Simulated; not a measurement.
Write the native input for the program that does the following.

- Task: single point
- Functional: r2SCAN0 form with a typed share of exact exchange
- Potentials or basis: built-in PAW
- Cutoff: 500 eV (not typed: the program's choice for these potentials)
- k mesh: 5 × 5 × 5
- Occupations: fermi-dirac, width 0.05 eV
- Spin: collinear spin, ferromagnetic start
- Starting moments: [0.0, 0.0, 1.0] μB
- Share of exact exchange: 0

The system is NiI2.

```xyz
3
Lattice="1.9460 1.1235 6.5447 -1.9460 1.1235 6.5447 0.0000 -2.2470 6.5447" Properties=species:S:1:pos:R:3 pbc="T T T"
I     0.0000    0.0000   14.7255
I     0.0000    0.0000    4.9085
Ni    0.0000    0.0000    0.0000
```

These files were run (other wordings do the same):

input.yaml

```yaml
crystal:
  lattice:
    - [1.946, 1.1235236238, 6.5446666667]
    - [-1.946, 1.1235236238, 6.5446666667]
    - [0.0, -2.2470472477, 6.5446666667]
  atoms:
    - { symbol: I, position: [0.75, 0.75, 0.75] }
    - { symbol: I, position: [0.25, 0.25, 0.25] }
    - { symbol: Ni, position: [0.0, 0.0, 0.0], spin: 1.0 }
hamiltonian:
  xc: r2scan
  pseudopotentials: { kind: paw }
magnetization:
  spin_polarized: true
kpoints:
  mp_grid: { grid: [5, 5, 5] }
scf:
  occupations: { method: fermi_dirac, width: 0.05 }
output:
  forces: true
  stress: true
  eigenvalues: true
```

Potentials or basis: built-in PAW.

Run with:

```bash
$ dft run input.yaml --threads 2 --pin off --max-ram 5632MiB --backend cpu --events-out ev --progress --plain --runs-dir out
```

It gave:

```json
{
  "Pressure": "0.2 GPa",
  "Largest force": "0.765 eV/Å",
  "Band gap on the k mesh": "0.81 eV, indirect (least direct gap 1.03 eV)",
  "Net moment": "2.00 μB per cell",
  "Absolute moment": "2.12 μB per cell",
  "Site moments": "I +0.19; Ni +1.44 μB"
}
```

Caveat: the magnetic or orbital state may not be the lowest; odd divisions of the mesh miss points on the zone boundary, where band edges often lie, so the gap on the mesh can be too wide; spin-orbit coupling is left out, which moves the levels of the heavy elements; the PAW data sets come from PBE, with cores solved anew for the run's functional, which leaves a small shift of forces and pressure.

Wall time 19 s on 2 threads of Arm Neoverse V2, on a shared host, peak memory 0.66 GiB.
